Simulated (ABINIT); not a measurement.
# CaTiF6 (P1) in ABINIT: convergence with smearing width

Aim: find how far smearing width must go before the results for CaTiF6 settle, at PBEsol. This setting moves, with any that are tied to it; all else stays.

Everything below comes from runs of ABINIT 10.8.3 (patched build). Logs are shortened: lines on timing, memory, paths and dates and some standing lists are left out, and cuts for length are marked. The log counts tension as positive stress, the text compression.

## Step 1: The cell of the first run

The typed cell holds 8 atoms: a = 5.771 Å, b = 5.771 Å, c = 5.771 Å, α = 60.00°, β = 60.00°, γ = 60.00°.

The cell isn't the ideal one: all atoms moved at random.

## Step 2: With smearing width 0.272 eV

Contents of run.abi:

```
# Pseudopotentials
pp_dirpath "./"
pseudos "Ca.GGA_PBE-JTH.xml, Ti.GGA_PBE-JTH.xml, F.GGA_PBE-JTH.xml"

# Structure
acell 5.7709981831 5.7709981831 5.7709981787 Angstrom
rprim
     0.5000000604     0.2886751697     0.8164965315
    -0.5000000604     0.2886751697     0.8164965315
     0.0000000000    -0.5773503382     0.8164965322
ntypat 3
znucl 20 22 9
natom 8
typat 1 2 3 3 3 3 3 3
xred
     0.6052684800     0.5669059600     0.4892389800
     0.9959893500     0.0741685600     0.9260867300
     0.2007634400     0.6826540900     0.2057328700
     0.1487143900     0.2585291800     0.8380427600
     0.7898063500     0.1738104900     0.2175553500
     0.8350274100     0.3132174700     0.7158643600
     0.1862624600     0.6828931000     0.8347162000
     0.7381681300     0.7478211600     0.2727627400
chkprim 0
chksymtnons 0
tolsym 1.0e-6

# Plane-wave basis
ecut 23.0
pawecutdg 45.0
pawxcdev 0
pawovlp -1

# k points
kptopt 1
ngkpt 3 3 3
nshiftk 1
shiftk 0.0 0.0 0.0

# Exchange and correlation
ixc -116133

# Bands and occupations
nband 39
occopt 4
tsmear 0.00999582

# SCF cycle
nstep 100
tolvrs 1.0e-9

# Output
iomode 3
prtwf 0
prtden 0
prteig 0
prtebands 0
```

Potentials or basis: JTH PAW PBE v2.0.

Command:

```console
$ mpirun --bind-to none -np 4 abinit run.abi > log 2>&1
```

run.abo:

```text
.Version 10.8.3 of ABINIT
 Symmetries : space group P1 (#  1); Bravais aP (primitive triclinic)
================================================================================
 Values of the parameters that define the memory need of the present run
     intxc =       0    ionmov =       0      iscf =      17    lmnmax =      18
     lnmax =       6     mgfft =      48  mpssoang =       3    mqgrid =    3001
     natom =       8  nloc_mem =       2    nspden =       1   nspinor =       1
    nsppol =       1      nsym =       1    n1xccc =       1    ntypat =       3
    occopt =       4   xclevel =       2
       mpw =        4852          nfft =      110592          nkpt =          14
Pmy_natom=         2
 PAW method is used; the additional fine FFT grid is defined by:
   mgfftf=        72    nfftf =    373248
================================================================================
================================================================================

--------------------------------------------------------------------------------
------------- Echo of variables that govern the present computation ------------
--------------------------------------------------------------------------------
 -outvars: echo values of preprocessed input variables --------
            acell      1.0905606039E+01  1.0905606039E+01  1.0905606031E+01 Bohr
              amu      4.00780000E+01  4.78800000E+01  1.89984032E+01
          chkprim           0
      chksymtnons           0
             ecut      2.30000000E+01 Hartree
              ixc     -116133
         kptrlatt        3    0    0      0    3    0      0    0    3
          kptrlen      3.27168181E+01
            natom           8
            nband          39
            ngfft          48      48      48
          ngfftdg          72      72      72
             nkpt          14
            nstep         100
             nsym           1
           ntypat           3
           occopt           4
        pawecutdg      4.50000000E+01 Hartree
          pawovlp     -1.0000000000E+00
         pawxcdev           0
           prtden           0
        prtebands           0
           prteig           0
            prtwf           0
            rprim      5.0000006040E-01  2.8867516970E-01  8.1649653150E-01
                      -5.0000006040E-01  2.8867516970E-01  8.1649653150E-01
                       0.0000000000E+00 -5.7735033820E-01  8.1649653220E-01
          spgroup           1
           tolsym      1.00000000E-06
           tolvrs      1.00000000E-09
           tsmear      9.99582000E-03 Hartree
            typat      1  2  3  3  3  3  3  3
           useylm           1
           xangst      1.1069502998E-01  3.2268747003E-01  7.8285800349E+00
                       2.6599133734E+00 -1.3027940107E+00  9.4063047437E+00
                      -1.3904952008E+00  7.8624519808E-01  5.1320766847E+00
                      -3.1687051506E-01 -2.1138194732E+00  5.8677891871E+00
[... 234 lines left out ...]
  -0.14979   -0.12050   -0.09396   -0.09034   -0.06118   -0.04955   -0.02982    0.00246
   0.10211    0.12032    0.12798    0.14653    0.19703    0.22335    0.27060
      occupation numbers for kpt#   1
   2.00000    2.00000    2.00000    2.00000    2.00000    2.00000    2.00000    2.00000
   2.00000    2.00000    2.00000    2.00000    2.00000    2.00000    2.00000    2.00000
   2.00000    2.00000    2.00000    2.00000    2.00000    2.00000    2.00000    2.00000
   2.00000    2.00000    2.00000    2.00000    2.00000    2.00000    2.00000    1.72089
   0.00000    0.00000    0.00000    0.00000    0.00000    0.00000    0.00000
 prteigrs : prtvol=0 or 1, do not print more k-points.

--- !EnergyTerms
iteration_state     : {dtset: 1, }
comment             : Components of total free energy in Hartree
kinetic             :  7.74064878067459E+01
hartree             :  1.12904684563367E+02
xc                  : -2.81010983356129E+01
Ewald energy        : -1.08595550885832E+02
psp_core            :  5.30423587229919E+00
local_psp           : -3.07264659555336E+02
PAW spherical_terms :  6.97683967155898E+00
internal            : -2.41369060862810E+02
'-kT*entropy'       :  1.50700972596163E-03
total_energy        : -2.41367553853084E+02
total_energy_eV     : -6.56794573514389E+03
...

--- !EnergyTermsDC
iteration_state     : {dtset: 1, }
comment             : '"Double-counting" decomposition of free energy'
band_energy         : -3.48432861185994E+01
Ewald energy        : -1.08595550885832E+02
psp_core            :  5.30423587229919E+00
xc_dc               : -1.04898333470337E+02
PAW spherical_terms :  1.66387436140350E+00
internal            : -2.41369060241065E+02
'-kT*entropy'       :  1.50700972596163E-03
total_energy_dc     : -2.41367553231340E+02
total_energy_dc_eV  : -6.56794571822536E+03
...

--- !EnergyTermsWithPAWCore
iteration_state     : {dtset: 1, }
comment             : 'Components of total free energy, including PAW core contributions'
Total energy        : -2.12990945175044E+03
Total energy DC     : -2.12990945112869E+03
Total energy (eV)   : -5.79577887605468E+04
Total energy DC (eV): -5.79577887436283E+04
...

 Cartesian components of stress tensor (hartree/bohr^3)
  sigma(1 1)= -6.58780186E-04  sigma(3 2)= -8.65898855E-04
  sigma(2 2)= -2.91459518E-03  sigma(3 1)= -3.73308190E-04
  sigma(3 3)= -1.40520376E-03  sigma(2 1)=  4.85353020E-04

-Cartesian components of stress tensor (GPa)         [Pressure=  4.8825E+01 GPa]
- sigma(1 1)= -1.93819822E+01  sigma(3 2)= -2.54756239E+01
- sigma(2 2)= -8.57503506E+01  sigma(3 1)= -1.09831061E+01
- sigma(3 3)= -4.13425220E+01  sigma(2 1)=  1.42795789E+01

== END DATASET(S) ==============================================================
================================================================================

 -outvars: echo values of variables after computation  --------
            acell      1.0905606039E+01  1.0905606039E+01  1.0905606031E+01 Bohr
           etotal     -2.4136755323E+02
            fcart      9.4335177063E-03 -7.5851705912E-01 -3.7926418650E-01
                       2.8494924376E-01 -3.2360002623E-01 -1.9280878214E-01
                      -1.2460124339E-02  6.9118504848E-03  3.9069467241E-02
                       2.1032010105E-02  2.2275506053E-01  2.9412430559E-01
                      -5.0869278154E-02 -6.3708650180E-02  3.2597765709E-02
                      -1.0173694534E-01  7.6738330572E-02 -7.8051827222E-02
                      -4.0195801756E-02  3.7105405664E-02 -1.0956699601E-03
                      -1.1015262198E-01  8.0231508827E-01  2.8542892728E-01
            rprim      5.0000006040E-01  2.8867516970E-01  8.1649653150E-01
                      -5.0000006040E-01  2.8867516970E-01  8.1649653150E-01
                       0.0000000000E+00 -5.7735033820E-01  8.1649653220E-01
           strten     -6.5878018615E-04 -2.9145951767E-03 -1.4052037609E-03
                      -8.6589885501E-04 -3.7330819024E-04  4.8535302022E-04
           xangst      1.1069502998E-01  3.2268747003E-01  7.8285800349E+00
                       2.6599133734E+00 -1.3027940107E+00  9.4063047437E+00
                      -1.3904952008E+00  7.8624519808E-01  5.1320766847E+00
                      -3.1687051506E-01 -2.1138194732E+00  5.8677891871E+00
                       1.7774557091E+00  8.8046157145E-01  5.5656833591E+00
                       1.5056822897E+00 -4.7226816151E-01  8.7836827388E+00
                      -1.4330274337E+00 -1.3332162959E+00  8.0286437331E+00
                      -2.7853812660E-02  1.5667599311E+00  8.2872395651E+00
             xred      6.0526848000E-01  5.6690596000E-01  4.8923898000E-01
                       9.9598935000E-01  7.4168560000E-02  9.2608673000E-01
                       2.0076344000E-01  6.8265409000E-01  2.0573287000E-01
                       1.4871439000E-01  2.5852918000E-01  8.3804276000E-01
                       7.8980635000E-01  1.7381049000E-01  2.1755535000E-01
                       8.3502741000E-01  3.1321747000E-01  7.1586436000E-01
                       1.8626246000E-01  6.8289310000E-01  8.3471620000E-01
                       7.3816813000E-01  7.4782116000E-01  2.7276274000E-01
 Calculation completed.
```

Run time: 70 s. Hardware: 4 MPI ranks of Arm Neoverse V2, shared host; peak memory 0.8 GiB.

Results:

```yaml
Free_energy: -6567.9457 eV
Pressure: 48.8 GPa
Largest_force: 44.155 eV/Å
Band_gap_on_the_k_mesh: 2.71 eV, indirect (least direct gap 2.71 eV)
```

## Step 3: With smearing width 0.2 eV

run.abi, as its differences from that of step 2:

```diff
@@ -45,3 +45,3 @@
 occopt 4
-tsmear 0.00999582
+tsmear 0.00734986
```

Potentials or basis: JTH PAW PBE v2.0.

Command:

```console
$ mpirun --bind-to none -np 4 abinit run.abi > log 2>&1
```

It took 70 s on 4 MPI ranks of Arm Neoverse V2, shared host; peak memory 0.8 GiB.

The run converged. Its results:

- Free energy: -6567.9560 eV
- Pressure: 48.8 GPa
- Largest force: 44.155 eV/Å
- Band gap on the k mesh: 2.71 eV, indirect (least direct gap 2.71 eV)

## Step 4: With smearing width 0.136 eV

run.abi, as its differences from that of step 3:

```diff
@@ -45,3 +45,3 @@
 occopt 4
-tsmear 0.00734986
+tsmear 0.00499791
```

Command:

```console
$ mpirun --bind-to none -np 4 abinit run.abi > log 2>&1
```

Run time: 70 s. Hardware: 4 MPI ranks of Arm Neoverse V2, shared host; peak memory 0.8 GiB.

Results (log left out):

```
Free energy            : -6567.9682 eV
Pressure               : 48.9 GPa
Largest force          : 44.156 eV/Å
Band gap on the k mesh : 2.70 eV, indirect (least direct gap 2.71 eV)
```

## Step 5: With smearing width 0.1 eV

run.abi, as its differences from that of step 4:

```diff
@@ -45,3 +45,3 @@
 occopt 4
-tsmear 0.00499791
+tsmear 0.00367493
```

Command:

```console
$ mpirun --bind-to none -np 4 abinit run.abi > log 2>&1
```

Wall time 70 s (4 MPI ranks of Arm Neoverse V2, shared host); peak memory 0.8 GiB.

The run converged. Its results:

```
Free energy            : -6567.9682 eV
Pressure               : 48.9 GPa
Largest force          : 44.156 eV/Å
Band gap on the k mesh : 2.70 eV, indirect (least direct gap 2.71 eV)
```

## Step 6: With smearing width 0.05 eV

run.abi, as its differences from that of step 5:

```diff
@@ -45,3 +45,3 @@
 occopt 4
-tsmear 0.00367493
+tsmear 0.00183747
```

Potentials or basis: JTH PAW PBE v2.0.

Command:

```console
$ mpirun --bind-to none -np 4 abinit run.abi > log 2>&1
```

It took 70 s on 4 MPI ranks of Arm Neoverse V2, shared host; peak memory 0.8 GiB.

Results (log left out):

```
Free energy            : -6567.9682 eV
Pressure               : 48.9 GPa
Largest force          : 44.156 eV/Å
Band gap on the k mesh : 2.70 eV, indirect (least direct gap 2.71 eV)
```

## Step 7: With smearing width 0.025 eV

run.abi, as its differences from that of step 6:

```diff
@@ -45,3 +45,3 @@
 occopt 4
-tsmear 0.00183747
+tsmear 0.00091873
```

Command:

```console
$ mpirun --bind-to none -np 4 abinit run.abi > log 2>&1
```

It took 70 s on 4 MPI ranks of Arm Neoverse V2, shared host; peak memory 0.8 GiB.

Results (log left out):

| Property | Result |
| --- | --- |
| Free energy | -6567.9682 eV |
| Pressure | 48.9 GPa |
| Largest force | 44.156 eV/Å |
| Band gap on the k mesh | 2.70 eV, indirect (least direct gap 2.71 eV) |

## Step 8: With smearing width 0.01 eV

run.abi, as its differences from that of step 7:

```diff
@@ -45,3 +45,3 @@
 occopt 4
-tsmear 0.00091873
+tsmear 0.00036749
```

Command:

```console
$ mpirun --bind-to none -np 4 abinit run.abi > log 2>&1
```

Wall time 72 s (4 MPI ranks of Arm Neoverse V2, shared host); peak memory 0.8 GiB.

It converged, with:

- Free energy: -6567.9682 eV
- Pressure: 48.9 GPa
- Largest force: 44.156 eV/Å
- Band gap on the k mesh: 2.70 eV, indirect (least direct gap 2.71 eV)

## Step 9: Summary

```tsv
smearing width	energy less the tightest run (meV/atom)	pressure (GPa)	SCF cycles	CPU time (s)
0.272 eV	2.80	48.82	20	280
0.2 eV	1.51	48.84	20	280
0.136 eV	0.00	48.87	20	280
0.1 eV	0.00	48.87	20	280
0.05 eV	0.00	48.87	20	280
0.025 eV	0.00	48.87	20	280
0.01 eV	0.00	48.87	20	290
```

Against the tightest run, the energy stays within 1 meV/atom from 0.136 eV on; the pressure stays within 0.1 GPa from 0.272 eV on. The tightest run that finished is the yardstick and may itself not be fully converged.

Caveats: all runs use coarse meshes; the atomic spheres overlap; the pressure on the cell as given is tens of GPa; the PAW data sets were made with another functional, which shifts forces and pressure a little; an odd mesh through Γ misses points on the zone boundary, where band edges often lie.
